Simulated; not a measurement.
**NiPt: the effect of functional**

NiPt:

```
Pt Ni
1.0
     1.32597    0.76555    4.14330
    -1.32597    0.76555    4.14330
     0.00000   -1.53110    4.14330
Pt Ni
1 1
Direct
  0.50000 0.50000 0.50000
  0.00000 0.00000 0.00000
```

The cell comes from a database or a generator and needn't be the stable form of this composition.

The cell isn't the ideal one: volume scaled by 0.94.

Alike in all runs:

| Property | Result |
| --- | --- |
| Program | unnamed code |
| Task | single point |
| Potentials or basis | built-in PAW |
| k mesh | 11 × 11 × 11 |
| Occupations | fermi-dirac, width 0.05 eV |
| Spin | collinear spin, ferromagnetic start |
| Starting moments | [0.0, 1.0] μB |

```csv
functional,cutoff,pressure (GPa),moment (μB)
LDA,420 eV (not typed: the program's choice for these potentials),?,?
PBEsol,420 eV (not typed: the program's choice for these potentials),8.5,1.00
r2SCAN,500 eV (not typed: the program's choice for these potentials),15.4,1.09
```

**Question.** What does the run with functional LDA give?

**Answer.** Pressure 1.6 GPa; moment 0.95 μB.

Caveats: the PAW data sets come from PBE, with cores solved anew for the run's functional, which leaves a small shift of forces and pressure; the magnetic or orbital state may not be the lowest (some runs).

Runs at the PBE level aren't shown here.

Wall-clock times with 2 atoms in the input: LDA single point, 12 s; PBEsol single point, 12 s; r2SCAN single point, 33 s. They ran on one thread of Intel Xeon at 2.3 GHz. Launch command: `dft run input.yaml --threads 1 --pin off --max-ram 3584MiB --backend cpu --events-out ev --progress --plain --runs-dir out`. The times give a sense of scale, and aren't a controlled comparison. The hosts were shared, and the program was a development build.
